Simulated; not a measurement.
Level of theory: DFT PBE, scalar-relativistic, plane waves, PAW.

Levels along Γ–M–K–Γ–A–L–H–A | L–M | H–K, in eV from a zero inside the gap, sorted by energy at each point. Points in fractions of the primitive reciprocal vectors: Γ (0.000 0.000 0.000), M (0.500 0.000 0.000), K (0.333 0.333 0.000), A (0.000 0.000 0.500), L (0.500 0.000 0.500), H (0.333 0.333 0.500).
```tsv
point	k (1/Å, with 2π)	band 25	band 26	band 27	band 28	band 29	band 30	band 31
Γ	0.000	-5.09	-4.45	-1.24	-0.82	0.82	0.82	0.89
-	0.621	-5.11	-4.69	-2.12	-1.89	1.32	1.59	1.68
M	1.242	-5.14	-4.85	-2.05	-1.78	1.79	2.58	2.59
-	1.601	-5.39	-5.01	-1.87	-1.67	1.92	1.96	2.37
K	1.959	-5.23	-5.23	-1.41	-1.38	1.26	1.26	3.12
-	2.676	-4.76	-4.75	-2.24	-2.06	1.11	1.48	1.91
Γ	3.394	-5.09	-4.45	-1.24	-0.82	0.82	0.82	0.89
-	3.543	-5.10	-4.66	-1.15	-0.86	0.83	0.83	0.88
A	3.692	-5.12	-5.12	-0.98	-0.98	0.85	0.85	0.85
-	4.313	-4.93	-4.93	-2.00	-2.00	1.45	1.45	1.65
L	4.934	-4.99	-4.99	-1.92	-1.92	2.11	2.11	2.64
-	5.293	-5.20	-5.20	-1.77	-1.77	1.94	1.94	2.56
H	5.651	-5.58	-5.58	-1.39	-1.39	1.27	1.27	3.10
-	6.369	-4.78	-4.78	-2.14	-2.14	1.27	1.27	2.06
A	7.086	-5.12	-5.12	-0.98	-0.98	0.85	0.85	0.85
L	7.086	-4.99	-4.99	-1.92	-1.92	2.11	2.11	2.64
-	7.235	-5.09	-4.89	-2.01	-1.82	1.87	2.40	2.63
M	7.384	-5.14	-4.85	-2.05	-1.78	1.79	2.58	2.59
H	7.384	-5.58	-5.58	-1.39	-1.39	1.27	1.27	3.10
-	7.533	-5.33	-5.33	-1.40	-1.38	1.26	1.26	3.11
K	7.682	-5.23	-5.23	-1.41	-1.38	1.26	1.26	3.12
```

The cell has space group P6_3/mmc, 8 atoms and 56 electrons in the valence of the PAW potentials, and holds 3 elements, among them Nb; it is relaxed at this level.

Cutoff 420 eV, k mesh 12×12×4. No spin polarisation.

Task: Which material gives these bands?

Result: LiNbO₂, conventional cell a = 2.920 Å, b = 2.920 Å, c = 10.532 Å, α = 90.00°, β = 90.00°, γ = 120.00°. Other compounds weren't ruled out.

It was relaxed from a cell as deposited in COD.

Wall times with 8 atoms in the input, where recorded: PBE cell relaxation, 35 s; PBE single point, 82 s. They ran on one thread of Arm Neoverse V2. Launch command: `dft run input.yaml --threads 1 --pin off --max-ram 2560MiB --backend cpu --events-out ev --progress --plain --runs-dir out`. Each time covers all that its run computed. The hosts were shared, and the program was a development build.
